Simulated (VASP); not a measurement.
TiBr3:

```
Ti Br
1.0
     3.23900    1.87004    6.21067
    -3.23900    1.87004    6.21067
     0.00000   -3.74008    6.21067
Ti Br
2 6
Direct
  0.66640 0.66640 0.66640
  0.33360 0.33360 0.33360
  0.92090 0.57210 0.26790
  0.57210 0.26790 0.92090
  0.26790 0.92090 0.57210
  0.07910 0.42790 0.73210
  0.42790 0.73210 0.07910
  0.73210 0.07910 0.42790
```

```yaml
Program: VASP 6.6.1
Task: relaxation of cell and atoms
Functional: PBE
Potentials_or_basis: VASP PAW PBE potentials, release 64 (Ti_sv, Br)
Cutoff: 520 eV
k_mesh: 6 × 6 × 6
Occupations: gaussian, width 0.1 eV
Spin: no spin polarisation
```

At the start: pressure 0.3 GPa; volume 28.21 Å³/atom.

Question: How do energy, volume and symmetry change on relaxing?

Answer: Over 28 steps the energy falls by 10.7 meV/atom and the volume is 30.69 Å³/atom (+8.8 %); space group R-3 (No. 148, to 0.05 Å).

The path:
```
step  energy change (eV)  largest force (eV/Å)  pressure (GPa)  volume (Å³)
   1              0.0000                0.0272            0.30       225.71
   2             -0.0184                0.0910           -0.05       227.44
   3             -0.0277                0.2200           -0.56       230.09
   4             -0.0381                0.1791           -0.26       229.44
   5             -0.0431                0.1378            0.13       228.60
   6             -0.0475                0.1130            0.20       229.04
   7             -0.0565                0.0461            0.35       230.36
   8             -0.0563                0.1262            0.68       233.00
   9             -0.0594                0.0563            0.51       231.66
  10             -0.0626                0.0337            0.36       232.90
  11             -0.0668                0.0327           -0.09       236.64
  12             -0.0686                0.0329           -0.09       236.97
  13             -0.0734                0.0361           -0.09       237.93
  14             -0.0794                0.0480           -0.07       239.84
  15             -0.0784                0.0835            0.00       243.54
  16             -0.0811                0.0583           -0.03       241.39
  17             -0.0828                0.0287            0.16       241.72
  18             -0.0829                0.0319            0.22       241.82
  19             -0.0841                0.0232            0.16       242.84
  20             -0.0855                0.0066            0.03       245.00
  21             -0.0855                0.0053            0.00       245.66
  22             -0.0855                0.0062           -0.01       245.90
  23             -0.0855                0.0059           -0.02       245.81
  24             -0.0857                0.0044            0.00       245.65
  25             -0.0858                0.0119            0.07       245.18
  26             -0.0858                0.0081            0.06       245.35
  27             -0.0859                0.0164           -0.02       245.69
  28             -0.0859                0.0098            0.01       245.56
```

Final structure:
```xyz
8
Lattice="3.2096 1.8530 6.8813 -3.2096 1.8530 6.8813 0.0000 -3.7061 6.8813" Properties=species:S:1:pos:R:3 pbc="T T T"
Ti    0.0000    0.0000   13.7633
Ti    0.0000    0.0000    6.8806
Br    1.1198    1.7671   12.2468
Br    0.9704   -1.8533   12.2468
Br   -2.0902    0.0863   12.2468
Br   -1.1198   -1.7671    8.3971
Br   -0.9704    1.8533    8.3971
Br    2.0902   -0.0863    8.3971
```

The PBE cell relaxation behind this (8 atoms in its input) needed 56 min (wall time) on 4 MPI ranks of Intel Xeon Platinum 8488C (Sapphire Rapids). Launch command: `mpirun -np 4 vasp_std > vasp.out`. The host was shared with other jobs.
